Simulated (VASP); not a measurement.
# Various systems under 6 functionals: band gap

VASP 6.6.1; each system has one starting cell and one k mesh. ENCUT: 520 eV.

Gap, path and mesh (eV):

| Functional | C (Fd-3m) | CaF₂ (Fm-3m) | Ge (Fd-3m) | CdI₂ (P-3m1) |
|---|---|---|---|---|
| mBJ (c = 1.0) | 4.42 | 8.36 | 0.05 | 2.62 |
| mBJ (c = 1.1) | 4.59 | 8.80 | 0.37 | 2.88 |
| mBJ (c = 1.2) | 4.78 | 9.24 | 0.68 | 3.17 |
| mBJ (c = 1.3) | 5.01 | 9.54 | 0.93 | 3.49 |
| mBJ (c = 1.45) | 5.42 | 9.99 | 1.33 | 4.03 |
| mBJ (c = 1.6) | 5.92 | 10.44 | 1.78 | 4.66 |

Direct gap, path and mesh (eV):

| Functional | C (Fd-3m) | CaF₂ (Fm-3m) | Ge (Fd-3m) | CdI₂ (P-3m1) |
|---|---|---|---|---|
| mBJ (c = 1.0) | 5.95 | 8.59 | 0.05 | 2.86 |
| mBJ (c = 1.1) | 6.18 | 8.94 | 0.37 | 3.18 |
| mBJ (c = 1.2) | 6.42 | 9.24 | 0.71 | 3.46 |
| mBJ (c = 1.3) | 6.69 | 9.54 | 1.07 | 3.76 |
| mBJ (c = 1.45) | 7.14 | 9.99 | 1.63 | 4.27 |
| mBJ (c = 1.6) | 7.66 | 10.44 | 2.22 | 4.86 |

Limits: Spin-orbit coupling is left out, which matters most with heavy elements.

## Input for C under mBJ (c = 1.1)

INCAR.step1:
```
PREC = Accurate
ENCUT = 520
EDIFF = 1E-5
ISMEAR = 0
SIGMA = 0.02
LREAL = F
LASPH = T
GGA_COMPAT = F
ALGO = Normal
NELM = 150
ISIF = 2
LWAVE = T
LCHARG = F
GGA = PE
NBANDS = 11
KPAR = 2
```

INCAR.step2:
```
PREC = Accurate
ENCUT = 520
EDIFF = 1E-6
ISMEAR = 0
SIGMA = 0.02
LREAL = F
LASPH = T
GGA_COMPAT = F
ALGO = Normal
NELM = 300
ISIF = 0
LWAVE = F
LCHARG = F
ISTART = 1
METAGGA = MBJ
CMBJ = 1.1
NBANDS = 11
LMIXTAU = T
KPAR = 2
```

KPOINTS:
```
k-points
0
Gamma
  11 11 11
```

KPOINTS_OPT:
```
path GXWKGLUWLK,UX
10
line-mode
reciprocal
 0.0000000000  0.0000000000  0.0000000000  G
 0.5000000000  0.0000000000  0.5000000000  X

 0.5000000000  0.0000000000  0.5000000000  X
 0.5000000000  0.2500000000  0.7500000000  W

 0.5000000000  0.2500000000  0.7500000000  W
 0.3750000000  0.3750000000  0.7500000000  K

 0.3750000000  0.3750000000  0.7500000000  K
 0.0000000000  0.0000000000  0.0000000000  G

[... 7 lines left out ...]
 0.5000000000  0.2500000000  0.7500000000  W

 0.5000000000  0.2500000000  0.7500000000  W
 0.5000000000  0.5000000000  0.5000000000  L

 0.5000000000  0.5000000000  0.5000000000  L
 0.3750000000  0.3750000000  0.7500000000  K

 0.6250000000  0.2500000000  0.6250000000  U
 0.5000000000  0.0000000000  0.5000000000  X
```

POSCAR:
```
C
1.0
    0.0000000000      1.7833700000      1.7833700000
    1.7833700000      0.0000000000      1.7833700000
    1.7833700000      1.7833700000      0.0000000000
C
2
Direct
    0.7500000000      0.7500000000      0.7500000000
    0.5000000000      0.5000000000      0.5000000000
```

Commands (each step's output is kept before the next begins):
```
cat potpaw_PBE.64/C/POTCAR > POTCAR
cp INCAR.step1 INCAR
mpirun -np 2 vasp_std > vasp.out
cp INCAR.step2 INCAR
mpirun -np 2 vasp_std > vasp.out
```

Timing: 24 timed runs behind this (inputs of 2 to 3 atoms) needed 6.8 to 96 s of wall time each (median 30 s), on 2 to 4 MPI ranks of various Intel Xeon processors. The hosts were shared with other jobs, which can slow a run.
